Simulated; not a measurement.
Crystal: HfPbO3.

```
Pb Hf O
1.0
     4.15548    0.00000    0.00000
     0.00000    4.15548    0.00000
     0.00000    0.00000    4.15548
Pb Hf O
1 1 3
Direct
  0.00000 0.00000 0.00000
  0.50000 0.50000 0.50000
  0.50000 0.50000 0.00000
  0.50000 0.00000 0.50000
  0.00000 0.50000 0.50000
```

The cell comes from a database or a generator and needn't be the stable form of this composition.

```yaml
Program: an electronic-structure code
Task: relaxation of cell and atoms
Functional: PBEsol
Potentials_or_basis: built-in PAW
Cutoff: "420 eV (not typed: the program's choice for these potentials)"
k_mesh: 7 × 7 × 7
Occupations: fermi-dirac, width 0.05 eV
Spin: no spin polarisation
```

At the start: volume 14.35 Å³/atom.

**Question.** Where does the relaxation end?

**Answer.** It ends after 7 steps and the volume is 13.98 Å³/atom (-2.6 %); space group Pm-3m (No. 221, to 0.05 Å).

The path:
| step | energy change (eV) | largest force (eV/Å) | volume (Å³) |
| --- | --- | --- | --- |
| 1 | 0.0000 | 0.0000 | 71.76 |
| 2 | -0.0293 | 0.0000 | 69.05 |
| 3 | -0.0323 | 0.0000 | 69.97 |
| 4 | -0.0324 | 0.0000 | 69.94 |
| 5 | -0.0266 | 0.0000 | 69.94 |
| 6 | -0.0268 | 0.0000 | 69.88 |
| 7 | -0.0266 | 0.0000 | 69.88 |

Final structure:
```cif
data_structure
_symmetry_space_group_name_H-M 'P 1'
_symmetry_Int_Tables_number 1
_cell_length_a 4.1189
_cell_length_b 4.1189
_cell_length_c 4.1189
_cell_angle_alpha 90.000
_cell_angle_beta 90.000
_cell_angle_gamma 90.000
_cell_volume 69.88
loop_
_atom_site_label
_atom_site_type_symbol
_atom_site_fract_x
_atom_site_fract_y
_atom_site_fract_z
_atom_site_occupancy
Pb1 Pb 0.00000 0.00000 0.00000 1
Hf1 Hf 0.50000 0.50000 0.50000 1
O1 O 0.50000 0.50000 0.00000 1
O2 O 0.50000 0.00000 0.50000 1
O3 O 0.00000 0.50000 0.50000 1
```

Caveat: the plane-wave basis is chosen anew once the cell has moved, so the energies of steps on either side of that aren't comparable; the pressure holds a Pulay correction of +0.6 GPa for the finite cutoff; the PAW data sets come from PBE, with cores solved anew for the run's functional, which leaves a small shift of forces and pressure.

Run time: a run of the PBEsol cell relaxation behind this (5 atoms in its input) took 20 s on one thread of Intel Xeon at 2.3 GHz, with a peak memory of 0.44 GiB. Launch command: `dft run input.yaml --threads 1 --pin off --max-ram 3584MiB --backend cpu --events-out ev --progress --plain --runs-dir out`. The host was shared with other jobs. The program was a development build.
